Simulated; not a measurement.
What does this script print? It uses the DFT code, driven from Python.

The script, `gafe3.py`:
```python
'''SCF run for GaFe3, distorted.'''

from collections import defaultdict

import dft as az
import numpy as np
from pymatgen.core import Structure
from scipy.ndimage import map_coordinates


def main() -> None:
    xtal = (
        az.Lattice.of((3.68513, -0.01385, 0.02327), (-0.01385, 3.70497, 0.02613), (0.02327, 0.02613, 3.67769))
        .atom('Ga', (0.99683, 0.00137, 0.99995))
        .atom('Fe', (0.00344, 0.50746, 0.49798))
        .atom('Fe', (0.50352, 0.0, 0.49395))
        .atom('Fe', (0.50984, 0.49851, 0.00298))
        .moments(Fe=2.4)
    )

    # settings of the run
    calc = (
        xtal.calculation()
        .spin('collinear')
        .kpoints(4, 4, 4)
        .occupations('fermi_dirac', width=0.15)
        .scf(tolerance=1e-07)
        .forces()
        .density_of_states(energy_step=0.1, method='smearing', broadening_width=0.15, projected=True)
        .density()
    )
    out = calc.run(threads=1, pin='off')
    r = out.report

    energy = r['free_energy_ev']
    print('GaFe3: {:.6f} eV = {:.6f} Ry = {:.6f} Ha'.format(energy, energy / 13.605693, energy / 27.211386))
    print('Fermi level {:.4f} eV, {} k-points, {} symmetry operations'.format(r['fermi_energy_ev'], r['n_kpoints'], r['n_symmetry_ops']))

    print(f'net moment {r["magnetization_mub"]:.3f} muB, absolute {r["absolute_magnetization_mub"]:.3f} muB')
    for index, (site, m) in enumerate(zip(out.lattice.sites, r['site_moments_mub'])):
        print(f'  {index:2d} {site.symbol:2s} {m:7.3f}')

    print(calc.to_yaml())

    if out.unlabelled_reasons:
        print('not a label:', out.unlabelled_reasons)
    else:
        print(out.training_frame().splitlines()[0], 'atoms in the frame')

    dos = out.density_of_states()
    energy = np.asarray(dos.energies_ev) - dos.fermi_ev
    projected = out.projected_density_of_states()
    by_shell = defaultdict(float)
    for site in projected.sites:
        for shell in site.shells:
            for part in shell.curves:
                by_shell[f'{site.species} {"spdf"[shell.l]}'] += np.sum(part.g_bin_mean_per_ev, axis=0)
    print('E - E_F  ' + ' '.join(f'{name:>7s}' for name in by_shell))
    for e in np.arange(-5, 5 + 0.1, 1.0):
        print(f'{e:7.1f}  ' + ' '.join(f'{np.interp(e, energy, curve):7.3f}' for curve in by_shell.values()))

    final = Structure(out.lattice.cell_ang, [s.symbol for s in out.lattice.sites], [s.position_frac for s in out.lattice.sites])
    # smooth valence density along the shortest bond of atom 0
    rho = out.density()
    total = sum(channel.density_e_per_ang3 for channel in rho.channels[:2])
    grid_cell = np.asarray(rho.fft_grid_basis) @ out.lattice.cell_ang
    partner = min(final.get_neighbors(final[0], 5.0), key=lambda n: n.nn_distance)
    line = np.linspace(final[0].coords, partner.coords, 11)
    points = (line @ np.linalg.inv(grid_cell)) * rho.dims
    values = map_coordinates(total, points.T, order=3, mode='grid-wrap')
    print(f'from {final[0].specie} to {partner.specie}, {partner.nn_distance:.3f} A')
    for t, value in zip(np.linspace(0, partner.nn_distance, 11), values):
        print(f'{t:7.3f} A  {value:9.4f} e/A^3')


if __name__ == '__main__':
    main()
```

```console
$ python gafe3.py
DeckWarning: basis.ecutwfc = 420 eV, auto-derived from the records' recommended cutoffs: set by Ga (normal level)
GaFe3: -17225.016265 eV = -1266.015356 Ry = -633.007678 Ha
Fermi level 16.4886 eV, 36 k-points, 1 symmetry operations
net moment 6.883 muB, absolute 7.419 muB
   0 Ga  -0.101
   1 Fe   2.362
   2 Fe   2.354
   3 Fe   2.363
crystal:
  lattice:
    - [3.68513, -0.01385, 0.02327]
    - [-0.01385, 3.70497, 0.02613]
    - [0.02327, 0.02613, 3.67769]
  atoms:
    - { symbol: Ga, position: [0.99683, 0.00137, 0.99995] }
    - { symbol: Fe, position: [0.00344, 0.50746, 0.49798] }
    - { symbol: Fe, position: [0.50352, 0.0, 0.49395] }
    - { symbol: Fe, position: [0.50984, 0.49851, 0.00298] }
kpoints:
  mp_grid:
    grid: [4, 4, 4]
magnetization:
  spin_polarized: true
  per_species:
    Fe: 2.4
scf:
  convergence:
    dr2_threshold: 1.0e-07
  occupations:
    method: fermi_dirac
    width: 0.15
output:
  write_density: true
  dos:
    de: 0.1
    method:
      smearing:
        sigma: 0.15
    projected: true
  forces: true

4 atoms in the frame
E - E_F     Ga s    Ga p    Ga d    Fe s    Fe p    Fe d
   -5.0    0.073   0.439   0.002   0.346   0.009   0.654
   -4.0    0.248   0.832   0.008   0.496   0.018   2.610
   -3.0    0.010   0.432   0.009   0.192   0.011   4.209
   -2.0    0.010   0.426   0.009   0.189   0.008   5.911
   -1.0    0.041   0.165   0.006   0.230   0.005   4.060
    0.0    0.152   0.108   0.002   0.069   0.002   1.079
    1.0    0.011   0.399   0.008   0.164   0.005   5.663
    2.0    0.008   0.314   0.001   0.110   0.002   1.076
    3.0    0.110   0.478   0.001   0.043   0.003   0.556
    4.0    0.155   0.115   0.000   0.105   0.001   0.244
    5.0    0.074   0.211   0.000   0.181   0.000   0.065
from Ga to Fe, 2.554 A
  0.000 A    52.4567 e/A^3
  0.255 A    25.5188 e/A^3
  0.511 A     3.9626 e/A^3
  0.766 A     0.7932 e/A^3
  1.022 A     0.3859 e/A^3
  1.277 A     0.3025 e/A^3
  1.532 A     0.3863 e/A^3
  1.788 A     1.2483 e/A^3
  2.043 A     6.9244 e/A^3
  2.298 A    22.8950 e/A^3
  2.554 A    35.5813 e/A^3
```
(Warnings from the package without file and line.)

Caveats:
- Total energies depend on the potentials; only differences at equal settings carry meaning. A total without «per atom» is that of the cell as typed.
- Other magnetic orders than the one started from may lie lower.
- For a metal this k-point mesh is coarse: on a finer one energies can move by several to tens of meV an atom and pressures by half a GPa or more, differences at one mesh by less.
- Only differences from the Fermi energy are physical; the zero of the scale is a convention.
- Projections exist only for the shells that the potentials hold, some of them semicore, and samples at single energies can miss narrow peaks.
- The smearing is wide enough that free energy and stress hold a thermal part of the electrons.
- No functional is typed, so the default, PBE, holds.
- The fields are valence quantities on the plane-wave grid; their values near the nuclei depend on the potentials.
- The cell is a database structure, distorted on purpose.
- The density of states is complete only as far up as bands were computed.
- The whole script took 16 s on 1 thread of Intel(R) Xeon(R) 6975P-C (Granite Rapids), on a shared host, peak memory 0.54 GiB.

(Lines on the test bed's own set-up are left out of the output.)
